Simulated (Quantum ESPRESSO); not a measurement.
LiBi: equation of state with PBE

The system is LiBi.

```
Bi Li
1.0
     3.32059    0.00000    0.00000
     0.00000    3.32059    0.00000
     0.00000    0.00000    4.31979
Bi Li
1 1
Direct
  0.00000 0.00000 0.00000
  0.50000 0.50000 0.50000
```

The cell comes from a database or a generator and needn't be the stable form of this composition.

- Program: Quantum ESPRESSO 7.5
- Task: equation of state
- Functional: PBE
- Potentials or basis: SSSP 1.3 efficiency PBE
- Cutoff: 748 eV
- Density cutoff: 5987 eV
- k mesh: 8 × 8 × 6
- Occupations: fermi-dirac, width 0.05 eV
- Spin: no spin polarisation

- Equilibrium volume: 24.13 Å³/atom
- Bulk modulus at fixed shape and positions: 38 GPa
- Pressure derivative of the bulk modulus: 4.3

Energy against volume, from the lowest point:
```tsv
volume (Å³/atom)	energy (meV/atom)
22.387	16.92
22.863	8.57
23.339	3.16
23.816	0.39
24.292	0.00
24.768	1.76
25.245	5.44
```

All runs of the series together: 3.9 min on 1 thread of Arm Neoverse V1 (shared host).

Caveat: the cell was scaled at fixed shape and fractional positions, which overstates the stiffness of a crystal with free parameters, most of all of layers and chains.
